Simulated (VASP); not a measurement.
# Transport in the constant relaxation-time approximation: compounds in the wurtzite structure

PBE, Boltzmann transport, constant relaxation time, VASP 6.6.1. Variation: as recommended. Cutoff, mesh and other numerical settings are chosen for each system.

| System | Electron mobility at 300 K (cm²/(V s)) | Hole mobility at 300 K (cm²/(V s)) | Electrons less holes for that mobility (10^18 cm⁻³) | Holes less electrons for that mobility (10^18 cm⁻³) |
|---|---|---|---|---|
| BN | 39 | 23 | 10.00 | 10.00 |
| AlN | 87 | 5 | 1.00 | 1.00 |
| GaN | 128 | 13 | 1.00 | 1.00 |
| ZnO | 109 | 10 | 10.00 | 10.00 |
| ZnS | 142 | 16 | 1.00 | 1.00 |
| CdS | 142 | 15 | 5.00 | 5.00 |
| CdSe | 177 | 16 | 10.00 | 10.00 |

Limits: Conductivity, mobility and heat conductivity scale with the typed relaxation time, here the same at all temperatures, so the change of scattering with temperature is missing; convergence in the dense mesh isn't shown: a finer one can change the values by tens of percent, and electrons in a sharp valley severalfold; spin-orbit coupling is left out, which matters most with heavy elements.

## Input for BN

INCAR:
```
PREC = Accurate
ENCUT = 520
EDIFF = 1E-8
LREAL = F
LASPH = T
LWAVE = F
LCHARG = F
ALGO = Normal
NELM = 100
ISMEAR = 0
SIGMA = 0.01
EFERMI = MIDGAP
GGA = PE
ELPH_MODE = TRANSPORT
ELPH_SCATTERING_APPROX = CRTA
TRANSPORT_RELAXATION_TIME = 1E-14
ELPH_ISMEAR = -24
ELPH_SELFEN_TEMPS = 100 200 300 400 500
ELPH_SELFEN_CARRIER_DEN = -1e21 -1e20 -1e19 1e19 1e20 1e21
TRANSPORT_NEDOS = 2001
ELPH_FERMI_NEDOS = 2001
KPAR = 4
```

KPOINTS:
```
k-points
0
Gamma
  9 9 5
```

KPOINTS_ELPH:
```
Automatic mesh
0
Gamma
  52 52 28
  0 0 0
```

POSCAR:
```
BN
1.0
    2.5539396017      0.0000000000      0.0000000000
   -1.2769698009      2.2117765748      0.0000000000
    0.0000000000      0.0000000000      4.2268550000
N B
2 2
Direct
    0.3333333333      0.6666666667      0.1252760000
    0.6666666667      0.3333333333      0.6252760000
    0.3333333333      0.6666666667      0.4997240000
    0.6666666667      0.3333333333      0.9997240000
```

Commands:
```
cat potpaw_PBE.64/N/POTCAR potpaw_PBE.64/B/POTCAR > POTCAR
mpirun -np 4 vasp_std > vasp.out
```

Timing: 7 timed runs behind this (inputs of 4 atoms) needed 97 s to 6.3 min of wall time each (median 3.5 min), on 4 MPI ranks of various Intel Xeon processors. The hosts were shared with other jobs.
